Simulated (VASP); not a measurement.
# Ni: relaxed cell and band gap

Ni, Fm-3m (no. 225), 1 atom in the cell. Tau-HCTH (libxc); PAW potentials Ni (PBE set).

## Input

INCAR.step1:
```
PREC = Accurate
ENCUT = 600
EDIFF = 1E-5
ISMEAR = 1
SIGMA = 0.1
LREAL = F
LASPH = T
GGA_COMPAT = F
ALGO = Normal
NELM = 150
ISIF = 2
LWAVE = T
LCHARG = F
ISPIN = 2
MAGMOM = 1
LORBIT = 11
LMAXMIX = 4
GGA = PE
KPAR = 2
```

INCAR.step2:
```
PREC = Accurate
ENCUT = 600
EDIFF = 1E-7
ISMEAR = 1
SIGMA = 0.1
LREAL = F
LASPH = T
GGA_COMPAT = F
ALGO = Normal
NELM = 150
ISIF = 3
LWAVE = F
LCHARG = F
ISPIN = 2
MAGMOM = 1
LORBIT = 11
LMAXMIX = 4
METAGGA = LIBXC
LIBXC1 = MGGA_X_TAU_HCTH
LIBXC2 = GGA_C_TAU_HCTH
LMIXTAU = T
IBRION = 2
EDIFFG = -0.005
NSW = 60
ISTART = 1
KPAR = 2
```

INCAR.step3, as INCAR.step2 but for:
```
- NSW = 60
- ISTART = 1
+ NSW = 40
```

INCAR.step4, as INCAR.step3 but for:
```
- ISIF = 3
- IBRION = 2
- EDIFFG = -0.005
- NSW = 40
+ ISIF = 2
+ NBANDS = 15
```

KPOINTS:
```
k-points
0
Gamma
  13 13 13
```

KPOINTS_OPT:
```
path GXWKGLUWLK,UX
8
line-mode
reciprocal
 0.0000000000  0.0000000000  0.0000000000  G
 0.5000000000  0.0000000000  0.5000000000  X

 0.5000000000  0.0000000000  0.5000000000  X
 0.5000000000  0.2500000000  0.7500000000  W

 0.5000000000  0.2500000000  0.7500000000  W
 0.3750000000  0.3750000000  0.7500000000  K

 0.3750000000  0.3750000000  0.7500000000  K
 0.0000000000  0.0000000000  0.0000000000  G

 0.0000000000  0.0000000000  0.0000000000  G
 0.5000000000  0.5000000000  0.5000000000  L

 0.5000000000  0.5000000000  0.5000000000  L
 0.6250000000  0.2500000000  0.6250000000  U

 0.6250000000  0.2500000000  0.6250000000  U
 0.5000000000  0.2500000000  0.7500000000  W

 0.5000000000  0.2500000000  0.7500000000  W
 0.5000000000  0.5000000000  0.5000000000  L

 0.5000000000  0.5000000000  0.5000000000  L
 0.3750000000  0.3750000000  0.7500000000  K

 0.6250000000  0.2500000000  0.6250000000  U
 0.5000000000  0.0000000000  0.5000000000  X
```

POSCAR.step1:
```
Ni
1.0
    0.0000000000      1.7375729330      1.7375729330
    1.7375729330      0.0000000000      1.7375729330
    1.7375729330      1.7375729330      0.0000000000
Ni
1
Direct
    0.0000000000      0.0000000000      0.0000000000
```

Commands (each step's output is kept before the next begins):
```
cat potpaw_PBE.64/Ni/POTCAR > POTCAR
cp INCAR.step1 INCAR
cp POSCAR.step1 POSCAR
mpirun -np 2 vasp_std > vasp.out
cp INCAR.step2 INCAR
mpirun -np 2 vasp_std > vasp.out
cp CONTCAR POSCAR
rm WAVECAR CHG
cp INCAR.step3 INCAR
mpirun -np 2 vasp_std > vasp.out
cp CONTCAR POSCAR
rm WAVECAR CHG
cp INCAR.step4 INCAR
mpirun -np 2 vasp_std > vasp.out
```

## Result

- Volume (Å³/atom): 10.63
- Change from the starting volume (fraction): 0.013
- Gap, path and mesh (eV): 0.00
- Moment (μB/cell): 0.62

Cell before and after relaxation:

|  | a (Å) | b (Å) | c (Å) | α (°) | β (°) | γ (°) |
|---|---|---|---|---|---|---|
| start | 2.457 | 2.457 | 2.457 | 60.00 | 60.00 | 60.00 |
| relaxed | 2.468 | 2.468 | 2.468 | 60.00 | 60.00 | 60.00 |

Limits: Only one ferromagnetic start was run, so another order may lie lower, and runs that end with different moments don't compare functionals or settings alone.

VASP 6.6.1 took 252 s on 2 cores (Intel Xeon 6975P-C (Granite Rapids)), a shared host.
